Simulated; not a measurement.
# All-electron card of MnRh

```
CELL_PARAMETERS angstrom
3.02749 0.00000 0.00000
0.00000 3.02749 0.00000
0.00000 0.00000 3.02749
ATOMIC_POSITIONS crystal
Mn 0.00000 0.00000 0.00000
Rh 0.50000 0.50000 0.50000
```

Atom numbers follow the list: Mn1, Rh2.

Structure from Materials Project entry mp-417 (possibly hypothetical), not relaxed further.

Other magnetic orders may lie lower; this is the state that the run reached.

Levels of theory: DFT, PBE, all-electron LAPW, scalar-relativistic; DFT, PBE, PAW with the program's default frozen-core files, scalar-relativistic; DFT, PBE, all-electron PAW with datasets made for the crystal, scalar-relativistic.

For LAPW: a Γ-centred 11×11×11 k mesh, Fermi–Dirac smearing of 0.05 eV, basis error target 1 meV/atom, spin-polarised from start moments Mn1 4, Rh2 1 μB. PAW takes a cutoff of 420 eV at this cell. The crystal-made all-electron datasets (AE datasets) take a cutoff of 280 eV at this cell. The runs share mesh, smearing and spin set-up. Values come from LAPW unless marked.

```
Moment of the cell : 4.06 μB
Volume per atom    : 93.6 bohr³
```

Question: Pressure at this cell: what does the calculation give?

Answer: 0.83 GPa.

Question: Give the computed value. Löwdin charges (with 0.28 e of the cell spilling out of the atomic basis, so their sizes and signs hang on that basis).

Answer: Mn1 0.55, Rh2 -0.27 e.

Question: Predict this quantity. Contact hyperfine fields (crystal-made datasets).

Answer: Mn1 -19.0, Rh2 -41.3 T, core polarisation included, positive along the moment of the spin-up electrons.

Question: Give the computed value. Density of states at the Fermi level (0.2 eV bin).

Answer: 1.52 states/eV per cell.

Question: Give the computed value. Bader charges (from the PAW run).

Answer: Mn1 +0.72, Rh2 -0.72 e.

Question: Moments in the spheres: what does the calculation give?

Answer: Mn1 3.51, Rh2 0.53 μB.

Question: Give the computed value. Band gap.

Answer: none: bands cross the Fermi level, a metal.

Time and hardware: 3 timed runs behind this (inputs of 2 atoms) took 17 to 34 s of wall time each, on one thread of AMD EPYC 9R45 (Zen 5). Launch command: `dft run input.yaml --threads 1 --pin off --max-ram 3072MiB --backend cpu --events-out ev --progress --plain --runs-dir out`. The hosts were shared, and the program was a development build.
